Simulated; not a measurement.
**Trial inputs on CaSn3**

The reference input for the program (plane-wave DFT with PAW):

```yaml
crystal:
  lattice:
    - [4.732, 0.0, 0.0]
    - [0.0, 4.732, 0.0]
    - [0.0, 0.0, 4.732]
  atoms:
    - { symbol: Ca, position: [0.0, 0.0, 0.0] }
    - { symbol: Sn, position: [0.0, 0.5, 0.5] }
    - { symbol: Sn, position: [0.5, 0.0, 0.5] }
    - { symbol: Sn, position: [0.5, 0.5, 0.0] }
basis:
  ecutwfc: 420
kpoints:
  mp_grid: { grid: [4, 4, 4] }
hamiltonian:
  xc: pbe
scf:
  occupations: { method: gaussian, width: 0.1 }
output:
  forces: true
  stress: true
  eigenvalues: true
```

Command:

```bash
dft run input.yaml --threads 1 --pin off --max-ram 1331MiB --backend cpu --events-out ev --progress --plain --runs-dir out
```

The run converges in 6 SCF iterations on 10 irreducible k-points: pressure 1.05 GPa, no gap. The run took 3.8 s on 1 thread of Arm Neoverse N1 (shared host), peak memory 0.39 GiB.

The inputs are trials, many of them unsound on purpose. Their numbers show the effect of the settings and aren't properties of the material. Each trial's input is given as a difference from the reference's; energies are extrapolated to zero smearing where there is one, and pressure is positive in compression.

Question: Trial 1:

```diff
 basis:
-  ecutwfc: 420
+  ecutwfc: 40
 kpoints:
-  mp_grid: { grid: [4, 4, 4] }
+  mp_grid: { kspacing: 0.33 }
 scf:
+  mixing: { algorithm: broyden, ndim: 4 }
+  initial_density: { chi_scale: 0, normalization: atom }
+  max_iter: 60
+magnetization:
+  spin_polarized: true
+  initial_magnetization: 4.0
+  spin_locking: { lock_magnetization: hard }
```

What happens?

Answer: It warns that the cutoff lies under the recommended one, 420 eV for these potentials; that the SCF threshold is loose for the stress. The SCF settles after 21 iterations, but the program refuses the result:

```text
Error: refused after 21 iterations: one_centre_occupation = 2.06e0 (threshold 2.00e0); read on the Sn atom at site 1 (counted from 0), in its partial waves of l = 1. The loop had accepted its state. The figure is how many electrons the atom's PAW partial-wave expansion lays in one spin orbital inside its sphere …
```

Question: Trial 2:

```diff
 crystal:
   lattice:
-    - [4.732, 0.0, 0.0]
-    - [0.0, 4.732, 0.0]
-    - [0.0, 0.0, 4.732]
+    - [4.914176418, 0.0, 0.0]
+    - [0.0, 4.914176418, 0.0]
+    - [0.0, 0.0, 4.914176418]
   atoms:
-    - { symbol: Sn, position: [0.0, 0.5, 0.5] }
+    - { symbol: Sn, position: [0.0, 0.5, 0.5], spin: -3.0 }
 basis:
-  ecutwfc: 420
+  ecutwfc: 380
 kpoints:
-  mp_grid: { grid: [4, 4, 4] }
+  mp_grid: { grid: [2, 2, 2] }
 scf:
-  occupations: { method: gaussian, width: 0.1 }
+  occupations: { method: fixed }
+  lower_state_search: standard
+  mixing: { beta: 0.053, preconditioner: none }
+  max_iter: 52
 output:
+  populations: true
+magnetization:
+  spin_polarized: true
```

What does the program give?

Answer: The program refuses the input:

```text
Error: inconsistent input (scf.occupations.method, magnetization): a σ = 0 step fill (method: fixed, or a smearing width below the step floor) with no hard lock on the total moment puts the same N_el/2 bands in each spin channel, which gives a total moment of zero, but the starting moments sum to -3.0000 μB …
```

Next try, with these keys changed back:

```diff
 scf:
-  occupations: { method: fixed }
+  occupations: { method: gaussian, width: 0.1 }
```

The run converges in 28 SCF iterations on 6 irreducible k-points: energy 395 meV per atom above the reference, pressure -3.08 GPa, no gap, cell moment -0.92 μB. It took 14 s. It warns that the cutoff lies under the recommended one, 420 eV for these potentials.

Question: Trial 3:

```diff
 basis:
-  ecutwfc: 420
+  ecutwfc: 310
+  ecutrho_ratio: 10
 hamiltonian:
+  dispersion: d4
 scf:
-  occupations: { method: gaussian, width: 0.1 }
+  occupations: { method: fermi_dirac, width: "300 K" }
+  max_iter: 100
```

What does the program give?

Answer: The run converges in 6 SCF iterations on 10 irreducible k-points: pressure -0.83 GPa, no gap. It took 3.5 s. It warns that the cutoff lies under the recommended one, 420 eV for these potentials.

Question: Trial 4 (left-handed cell):

```diff
 crystal:
   lattice:
-    - [4.732, 0.0, 0.0]
-    - [0.0, 4.732, 0.0]
-    - [0.0, 0.0, 4.732]
+    - [0.0, 4.732, 0.0]
+    - [4.732, 0.0, 0.0]
+    - [0.0, 0.0, 4.732]
   atoms:
+    - { symbol: Sn, position: [0.5, 0.0, 0.5] }
-    - { symbol: Sn, position: [0.5, 0.0, 0.5] }
 basis:
+  ecutrho_ratio: 12
 scf:
+  max_iter: 95
```

What happens?

Answer: The run converges in 6 SCF iterations on 10 irreducible k-points: the reference's energy to 0.01 meV per atom, pressure 1.05 GPa, no gap. It took 5.1 s.

Question: Trial 5:

```diff
 crystal:
   atoms:
-    - { symbol: Ca, position: [0.0, 0.0, 0.0] }
-    - { symbol: Sn, position: [0.0, 0.5, 0.5] }
-    - { symbol: Sn, position: [0.5, 0.0, 0.5] }
-    - { symbol: Sn, position: [0.5, 0.5, 0.0] }
+    - { symbol: Ca, position: [0.954, 0.423, 0.692] }
+    - { symbol: Sn, position: [0.954, 0.923, 1.192] }
+    - { symbol: Sn, position: [1.454, 0.423, 1.192] }
+    - { symbol: Sn, position: [1.454, 0.923, 0.692] }
 basis:
+  ecutrho_ratio: 5
 hamiltonian:
-  xc: pbe
+  xc: rpbe
 scf:
+  max_iter: 1
```

What happens?

Answer: The run stops unconverged after 1 SCF iterations:

```text
Error: did not converge after 1 iterations: dr2 = 7.30e-3 (threshold 1.00e-7), under the density mixer `msr1`, which `scf.mixing.algorithm: auto` chose by the deck's other keys (type `scf.mixing.algorithm: msr1` to keep it); raise `scf.max_iter`, which need not help a stalled SCF …
```

Next try, with these keys changed back:

```diff
 scf:
-  max_iter: 1
+  max_iter: 100
```

The run converges in 6 SCF iterations on 10 irreducible k-points: pressure 2.69 GPa, no gap. It took 4.3 s.

Question: Trial 6:

```diff
 basis:
-  ecutwfc: 420
+  ecutwfc: 290
+  ecutrho_ratio: 6
 kpoints:
-  mp_grid: { grid: [4, 4, 4] }
+  mp_grid: { kspacing: 0.88 }
+  band_path: { path: [VBM, CBM], npoints: 5 }
 scf:
+  max_iter: 40
```

What happens?

Answer: The run converges in 6 SCF iterations on 4 irreducible k-points: energy 423 meV per atom above the reference, pressure 0.60 GPa, no gap. It took 25 s. It warns that the cutoff lies under the recommended one, 420 eV for these potentials.

Question: Trial 7 (volume scaled):

```diff
 crystal:
   lattice:
-    - [4.732, 0.0, 0.0]
-    - [0.0, 4.732, 0.0]
-    - [0.0, 0.0, 4.732]
+    - [4.8095875604, 0.0, 0.0]
+    - [0.0, 4.8095875604, 0.0]
+    - [0.0, 0.0, 4.8095875604]
 kpoints:
-  mp_grid: { grid: [4, 4, 4] }
+  mp_grid: { grid: [1, 3, 2] }
 scf:
+  max_iter: 80
+  convergence: { dr2_threshold: "1e-10 eV" }
+accuracy: low
```

What happens?

Answer: The run converges in 11 SCF iterations on 4 irreducible k-points: energy 774 meV per atom above the reference, pressure 2.54 GPa, no gap. It took 3.7 s. It warns that the mesh lowers the symmetry.

Question: Trial 8:

```diff
 crystal:
   lattice:
-    - [4.732, 0.0, 0.0]
-    - [0.0, 4.732, 0.0]
-    - [0.0, 0.0, 4.732]
+    - [4.5156263101, 0.0, 0.0]
+    - [0.0, 4.5156263101, 0.0]
+    - [0.0, 0.0, 4.5156263101]
 hamiltonian:
-  xc: pbe
+  xc: lda-pz81
 scf:
-  occupations: { method: gaussian, width: 0.1 }
+  occupations: { method: methfessel_paxton, width: "0.02 Ry" }
+  max_iter: 80
+  convergence: { dr2_threshold: "1e-11 eV" }
```

How does this run end?

Answer: The program refuses the input:

```text
Error: YAML parse error: error: line 16 column 7: hamiltonian.xc: unknown variant `lda-pz81`, expected one of `lda`, `lda-pw`, `pw92`, `pbe`, `pbesol`, `rpbe`, `revpbe`, `blyp`, `pbe0`, `revpbe0`, `b3lyp`, `b3lyp5`, `hse06`, `wpbeh`, `hiss`, `lc_wpbe`, `cam_b3lyp`, `hf`, `r2scan` …
```

Next try, with these keys changed back:

```diff
 hamiltonian:
-  xc: lda-pz81
+  xc: pbe
```

The run converges in 9 SCF iterations on 10 irreducible k-points: energy 108 meV per atom above the reference, pressure 10.29 GPa, no gap. It took 4.2 s.